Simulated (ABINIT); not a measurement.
# YbCu2Si2 (I4/mmm) in ABINIT: single point with PBEsol

Aim: the single point of YbCu2Si2 with PBEsol.

Everything below comes from runs of ABINIT 10.8.3 (patched build). Logs are shortened: lines on timing, memory, paths and dates and some standing lists are left out, and cuts for length are marked. The log counts tension as positive stress, the text compression.

### Step 1. The structure

The structure is tetragonal, space group I4/mmm (No. 139). The conventional cell has a = 4.037 Å, b = 4.037 Å, c = 9.803 Å, α = 90.00°, β = 90.00°, γ = 90.00°. Yb (site symmetry 4/mmm) has 8 Si at 3.08 Å and 8 Cu at 3.17 Å as nearest neighbours. Cu (site symmetry -4m2) is surrounded by 4 Si at 2.39 Å. Around Si (site symmetry 4mm) lie 1 Si at 2.34 Å and 4 Cu at 2.39 Å.

The cell comes from a database or a generator and needn't be the stable form of this composition.

### Step 2. Single point, PBEsol, collinear spin, ferromagnetic start

Input file run.abi:

```
pp_dirpath "./"
pseudos "Yb.GGA_PBE-JTH.xml, Cu.GGA_PBE-JTH.xml, Si.GGA_PBE-JTH.xml"

acell 3*1.0 Angstrom
rprim
    -2.0183010000     2.0183010000     4.9016010000
     2.0183010000    -2.0183010000     4.9016010000
     2.0183010000     2.0183010000    -4.9016010000
ntypat 3
znucl 70 29 14
natom 5
typat 1 2 2 3 3
xred
     0.0000000000     0.0000000000     0.0000000000
     0.2500000000     0.7500000000     0.5000000000
     0.7500000000     0.2500000000     0.5000000000
     0.3807600000     0.3807600000     0.0000000000
     0.6192400000     0.6192400000     0.0000000000

ecut 26.0
pawecutdg 48.0
pawxcdev 0

kptopt 1
ngkpt 9 9 9
nshiftk 1
shiftk 0.0 0.0 0.0

ixc -116133

nband 46
occopt 3
tsmear 0.05 eV

nsppol 2
spinat
     0.0000000000     0.0000000000     2.5000000000
     0.0000000000     0.0000000000     1.5000000000
     0.0000000000     0.0000000000     1.5000000000
     0.0000000000     0.0000000000     0.0000000000
     0.0000000000     0.0000000000     0.0000000000

nstep 100
tolvrs 1.0e-9

iomode 3
prtwf 0
prtden 0
prteig 0
prtebands 0
enunit 2
```

Potentials or basis: JTH PAW PBE v2.0.

The run is started by

```bash
$ mpirun --bind-to none -np 4 abinit run.abi > log 2>&1
```

run.abo:

```text
.Version 10.8.3 of ABINIT
 Symmetries : space group I4/m m m (#139); Bravais tI (body-center tetrag.)
================================================================================
 Values of the parameters that define the memory need of the present run
     intxc =       0    ionmov =       0      iscf =      17    lmnmax =      32
     lnmax =       8     mgfft =      50  mpssoang =       4    mqgrid =    3001
     natom =       5  nloc_mem =       2    nspden =       2   nspinor =       1
    nsppol =       2      nsym =      16    n1xccc =       1    ntypat =       3
    occopt =       3   xclevel =       2
       mpw =        3445          nfft =      125000          nkpt =          75
Pmy_natom=         2
 PAW method is used; the additional fine FFT grid is defined by:
   mgfftf=        72    nfftf =    373248
================================================================================
================================================================================

--------------------------------------------------------------------------------
------------- Echo of variables that govern the present computation ------------
--------------------------------------------------------------------------------
 -outvars: echo values of preprocessed input variables --------
            acell      1.8897261259E+00  1.8897261259E+00  1.8897261259E+00 Bohr
              amu      1.73040000E+02  6.35460000E+01  2.80855000E+01
             ecut      2.60000000E+01 Hartree
           enunit           2
                       outvar_i_n : Printing only first  50 k-points.
              ixc     -116133
                       outvar_i_n : Printing only first  50 k-points.
         kptrlatt        9    0    0      0    9    0      0    0    9
          kptrlen      6.86526503E+01
            natom           5
            nband          46
            ngfft          50      50      50
          ngfftdg          72      72      72
             nkpt          75
           nspden           2
           nsppol           2
            nstep         100
             nsym          16
           ntypat           3
                       prtocc : prtvol=0, do not print more k-points.
                       1.000000  1.000000  1.000000  1.000000  1.000000  1.000000
                       1.000000  1.000000  1.000000  1.000000  1.000000  1.000000
                       1.000000  1.000000  1.000000  1.000000  1.000000  1.000000
                       1.000000  1.000000  1.000000  1.000000  1.000000  1.000000
                       1.000000  1.000000  1.000000  1.000000  1.000000  1.000000
                       1.000000  1.000000  1.000000  1.000000  1.000000  0.000000
                       0.000000  0.000000  0.000000  0.000000  0.000000  0.000000
                       0.000000  0.000000  0.000000  0.000000
                       1.000000  1.000000  1.000000  1.000000  1.000000  1.000000
                       1.000000  1.000000  1.000000  1.000000  1.000000  1.000000
                       1.000000  1.000000  1.000000  1.000000  1.000000  1.000000
                       1.000000  1.000000  1.000000  1.000000  1.000000  1.000000
                       1.000000  1.000000  1.000000  1.000000  1.000000  1.000000
                       1.000000  1.000000  1.000000  1.000000  1.000000  0.000000
                       0.000000  0.000000  0.000000  0.000000  0.000000  0.000000
                       0.000000  0.000000  0.000000  0.000000
                       1.000000  1.000000  1.000000  1.000000  1.000000  1.000000
[... 368 lines left out ...]
                       1.000000  1.000000  1.000000  1.000000  1.000000  1.000000
                       1.000000  1.000000  1.000000  1.000000  1.000000  1.000000
                       1.000000  1.000000  1.000000  1.000000  1.000000  1.000000
                       1.000000  1.000000  1.000000  1.000000  1.000000  1.000000
                       1.000000  1.000000  1.000000  1.000000  1.000000  0.000000
                       0.000000  0.000000  0.000000  0.000000  0.000000  0.000000
                       0.000000  0.000000  0.000000  0.000000
                       1.000000  1.000000  1.000000  1.000000  1.000000  1.000000
                       1.000000  1.000000  1.000000  1.000000  1.000000  1.000000
                       1.000000  1.000000  1.000000  1.000000  1.000000  1.000000
                       1.000000  1.000000  1.000000  1.000000  1.000000  1.000000
                       1.000000  1.000000  1.000000  1.000000  1.000000  1.000000
                       1.000000  1.000000  1.000000  1.000000  1.000000  0.000000
                       0.000000  0.000000  0.000000  0.000000  0.000000  0.000000
[... 272 lines left out ...]
  -3.92557   -3.92550   -2.36444   -2.36435   -2.36410   -2.36410   -2.36361   -2.36361
  -1.66836   -0.64848   -0.64705   -0.64705   -0.18029   -0.02100    0.00994    0.06955
   0.06955    0.07474    0.10188    0.10196    0.10196    0.10758    0.11605    0.11912
   0.13172    0.16978    0.16978    0.20754    0.20754    0.21195    0.21307    0.21578
   0.21578    0.21610    0.22534    0.26739    0.26739    0.32302    0.35664    0.35801
   0.36528    0.42314    0.46581    0.46581    0.54900    0.54900
      occupation numbers for kpt#   1
   1.00000    1.00000    1.00000    1.00000    1.00000    1.00000    1.00000    1.00000
   1.00000    1.00000    1.00000    1.00000    1.00000    1.00000    1.00000    1.00000
   1.00000    1.00000    1.00000    1.00000    1.00000    1.00000    1.00000    1.00000
   1.00000    1.00000    1.00000    0.99996    0.99996    0.99960    0.99927    0.99681
   0.99681    0.99619    0.63245    0.00000    0.00000    0.00000    0.00000    0.00000
   0.00000    0.00000    0.00000    0.00000    0.00000    0.00000
 prteigrs : prtvol=0 or 1, do not print more k-points.

 Eigenvalues (hartree) for nkpt=  75  k points, SPIN DOWN:
 kpt#   1, nband= 46, wtk=  0.00137, kpt=  0.0000  0.0000  0.0000 (reduced coord)
  -3.92557   -3.92550   -2.36444   -2.36435   -2.36410   -2.36410   -2.36361   -2.36361
  -1.66836   -0.64848   -0.64705   -0.64705   -0.18029   -0.02100    0.00994    0.06955
   0.06955    0.07474    0.10188    0.10196    0.10196    0.10758    0.11605    0.11912
   0.13172    0.16978    0.16978    0.20754    0.20754    0.21195    0.21307    0.21578
   0.21578    0.21610    0.22534    0.26739    0.26739    0.32302    0.35664    0.35801
   0.36528    0.42314    0.46581    0.46581    0.54900    0.54900
      occupation numbers for kpt#   1
   1.00000    1.00000    1.00000    1.00000    1.00000    1.00000    1.00000    1.00000
   1.00000    1.00000    1.00000    1.00000    1.00000    1.00000    1.00000    1.00000
   1.00000    1.00000    1.00000    1.00000    1.00000    1.00000    1.00000    1.00000
   1.00000    1.00000    1.00000    0.99996    0.99996    0.99960    0.99927    0.99681
   0.99681    0.99619    0.63244    0.00000    0.00000    0.00000    0.00000    0.00000
   0.00000    0.00000    0.00000    0.00000    0.00000    0.00000
 prteigrs : prtvol=0 or 1, do not print more k-points.

 Fermi (or HOMO) energy (eV) =   6.15884   Average Vxc (eV)= -11.14329
 Eigenvalues (   eV  ) for nkpt=  75  k points, SPIN UP:
 kpt#   1, nband= 46, wtk=  0.00137, kpt=  0.0000  0.0000  0.0000 (reduced coord)
-106.82017 -106.81842  -64.33965  -64.33724  -64.33054  -64.33054  -64.31700  -64.31700
 -45.39835  -17.64617  -17.60700  -17.60700   -4.90607   -0.57134    0.27037    1.89255
   1.89255    2.03390    2.77236    2.77439    2.77439    2.92747    3.15776    3.24135
   3.58420    4.61994    4.61994    5.64743    5.64743    5.76735    5.79791    5.87157
   5.87157    5.88048    6.13171    7.27607    7.27607    8.78989    9.70473    9.74196
   9.93989   11.51416   12.67533   12.67533   14.93899   14.93899
 prteigrs : prtvol=0 or 1, do not print more k-points.

 Eigenvalues (   eV  ) for nkpt=  75  k points, SPIN DOWN:
 kpt#   1, nband= 46, wtk=  0.00137, kpt=  0.0000  0.0000  0.0000 (reduced coord)
-106.82017 -106.81842  -64.33965  -64.33724  -64.33054  -64.33054  -64.31700  -64.31700
 -45.39834  -17.64616  -17.60699  -17.60699   -4.90607   -0.57135    0.27037    1.89255
   1.89255    2.03390    2.77236    2.77439    2.77439    2.92748    3.15776    3.24134
   3.58420    4.61994    4.61994    5.64744    5.64744    5.76736    5.79792    5.87158
   5.87158    5.88049    6.13171    7.27607    7.27607    8.78989    9.70473    9.74197
   9.93989   11.51416   12.67534   12.67534   14.93899   14.93899
 prteigrs : prtvol=0 or 1, do not print more k-points.

--- !EnergyTerms
iteration_state     : {dtset: 1, }
comment             : Components of total free energy in Hartree
kinetic             :  3.57565084368263E+01
hartree             :  1.80278912424041E+02
xc                  : -1.49781269000174E+01
Ewald energy        : -3.52362833511096E+02
psp_core            :  2.32113714734145E+01
local_psp           : -4.09786302024485E+02
PAW spherical_terms : -1.13765322525334E+02
internal            : -6.51645792626651E+02
'-kT*entropy'       : -1.18654269607503E-03
total_energy        : -6.51646979169347E+02
total_energy_eV     : -1.77322176462038E+04
...

--- !EnergyTermsDC
iteration_state     : {dtset: 1, }
comment             : '"Double-counting" decomposition of free energy'
band_energy         : -4.57642547694750E+01
Ewald energy        : -3.52362833511096E+02
psp_core            :  2.32113714734145E+01
xc_dc               : -1.78501188538395E+02
PAW spherical_terms : -9.82288876251750E+01
internal            : -6.51645792970727E+02
'-kT*entropy'       : -1.18654269607503E-03
total_energy_dc     : -6.51646979513423E+02
total_energy_dc_eV  : -1.77322176555666E+04
...

--- !EnergyTermsWithPAWCore
iteration_state     : {dtset: 1, }
comment             : 'Components of total free energy, including PAW core contributions'
Total energy        : -1.79419548088411E+04
Total energy DC     : -1.79419548091852E+04
Total energy (eV)   : -4.88225462311311E+05
Total energy DC (eV): -4.88225462320673E+05
...

 Cartesian components of stress tensor (hartree/bohr^3)
  sigma(1 1)=  1.92764678E-04  sigma(3 2)=  0.00000000E+00
  sigma(2 2)=  1.92764678E-04  sigma(3 1)=  0.00000000E+00
  sigma(3 3)=  9.17131660E-05  sigma(2 1)=  0.00000000E+00

-Cartesian components of stress tensor (GPa)         [Pressure= -4.6803E+00 GPa]
- sigma(1 1)=  5.67133263E+00  sigma(3 2)=  0.00000000E+00
- sigma(2 2)=  5.67133263E+00  sigma(3 1)=  0.00000000E+00
- sigma(3 3)=  2.69829450E+00  sigma(2 1)=  0.00000000E+00

== END DATASET(S) ==============================================================
================================================================================

 -outvars: echo values of variables after computation  --------
            acell      1.8897261259E+00  1.8897261259E+00  1.8897261259E+00 Bohr
           etotal     -6.5164697951E+02
            fcart      8.2507111978E-20 -4.2290618209E-21  8.6736173799E-20
                       8.2507111977E-20 -4.2290618217E-21  8.6736173797E-20
                       8.2507111978E-20 -4.2290618199E-21  8.6736173800E-20
                       7.7580342092E-19  6.8906724712E-19 -3.0088289386E-03
                      -1.0233247569E-18 -6.7638006166E-19  3.0088289386E-03
            rprim     -2.0183010000E+00  2.0183010000E+00  4.9016010000E+00
                       2.0183010000E+00 -2.0183010000E+00  4.9016010000E+00
                       2.0183010000E+00  2.0183010000E+00 -4.9016010000E+00
           strten      1.9276467813E-04  1.9276467813E-04  9.1713165980E-05
                       0.0000000000E+00  0.0000000000E+00  0.0000000000E+00
           xangst      0.0000000000E+00  0.0000000000E+00  0.0000000000E+00
                       2.0183010000E+00  0.0000000000E+00  2.4508005000E+00
                       0.0000000000E+00  2.0183010000E+00  2.4508005000E+00
                      -4.0124910424E-17  5.6160879034E-17  3.7326671935E+00
                       4.4794555607E-17 -1.8714838194E-17  6.0705348065E+00
             xred      0.0000000000E+00  0.0000000000E+00  0.0000000000E+00
                       2.5000000000E-01  7.5000000000E-01  5.0000000000E-01
                       7.5000000000E-01  2.5000000000E-01  5.0000000000E-01
                       3.8076000000E-01  3.8076000000E-01  3.9726405056E-18
                       6.1924000000E-01  6.1924000000E-01  6.4608097139E-18
 Calculation completed.
```

Run time: 26 min. Hardware: 4 MPI ranks of Arm Neoverse V2, shared host; peak memory 2 GiB.

Results:

- Free energy: -17732.2177 eV
- Pressure: -4.7 GPa
- Largest force: 0.155 eV/Å
- Band gap on the k mesh: none (metal or under the smearing width)
- Net moment: 0.00 μB per cell
- Valence electrons inside the program's atomic spheres: Yb 21.83; Cu 17.38; Si 1.53

Forces in eV/Å, atoms in the order of the input:
```
Yb   0.000  0.000  0.000
Cu   0.000  0.000  0.000
Cu   0.000  0.000  0.000
Si   0.000  0.000 -0.155
Si   0.000  0.000  0.155
```

Stress tensor (GPa, compression positive):
```
-5.67  0.00  0.00
 0.00 -5.67  0.00
 0.00  0.00 -2.70
```

Levels at points of the mesh, in eV from the Fermi level:
Spin up:
| k point | band 33 | band 34 | band 35 | band 36 | band 37 | band 38 |
| --- | --- | --- | --- | --- | --- | --- |
| (0.00, 0.00, 0.00) | -0.29 | -0.28 | -0.03 | 1.12 | 1.12 | 2.63 |
Spin down:
```csv
k point,band 32,band 33,band 34,band 35,band 36,band 37,band 38,band 39
"(0.00, 0.00, 0.00)",-0.29,-0.29,-0.28,-0.03,1.12,1.12,2.63,3.55
```

Caveat: small starting moments can end in a higher magnetic state in this program; the PAW data sets were made with another functional, which shifts forces and pressure a little; spin-orbit coupling is left out, which moves the levels of the heavy elements; without U or exact exchange the f levels are misplaced, which can close gaps and shift moments and volumes. The state reached can hang on the start; a lower one may exist.

### Step 3. The reference run

An earlier run on the cell as given: functional PBEsol; potentials or basis JTH PAW PBE v2.0; cutoff 707 eV; k mesh 9 × 9 × 9; occupations fermi-dirac, width 0.05 eV; collinear spin, ferromagnetic start; starting moments [1.0, 0.6, 0.6, 0.0, 0.0] μB.

- Pressure: -4.7 GPa
- Largest force: 0.155 eV/Å
- Band gap on the k mesh: none (metal or under the smearing width)
- Net moment: 0.00 μB per cell
- Valence electrons inside the program's atomic spheres: Yb 21.83; Cu 17.38; Si 1.53
